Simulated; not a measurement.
# NaIn: how the energy converges with the cutoff

NaIn, P1, a = 5.246 Å, b = 5.166 Å, c = 5.163 Å, α, β, γ = 60.0°, 58.1°, 59.4°. The program: PBEsol, PAW, cutoff varied, Γ-centred 8×8×8 mesh on 4 atoms, Gaussian smearing 0.10 eV; no spin polarisation. Single points at one geometry with displaced atoms, the cutoff alone changed; ΔE is the energy at zero smearing over the run at 420 eV. The runs up to 350 eV lie under the cutoff recommended for these PAW datasets.

```tsv
cutoff (eV)	ΔE (meV/atom)
200	?
250	677.05
300	56.44
350	2.28
```

Q: Assume ΔE falls exponentially with the cutoff, fit y = ln ΔE against x, the cutoff in eV, to the other rows, and predict the missing value.

A: y = 6.518, 4.033, 0.824. Means x = 300.0, y = 3.7917; Σ(Δx)² = 5000, ΣΔxΔy = -284.7; the slope is their ratio. y = 20.87 − 0.05694 x, a factor of ten per 40 eV. At 200 eV this gives ΔE = 13121.40 meV/atom. The run gave 5507.35, a ratio of 2.38. Between neighbouring rows the decay runs from a factor of ten per 36 eV to one per 55 eV, so one exponential is only a rough guide.

Timing: 5 of the runs behind this (PBEsol single point; inputs of 4 atoms) needed 12 to 31 s of wall time each (median 19 s), on 2 threads (processor not recorded). The program was a development build.
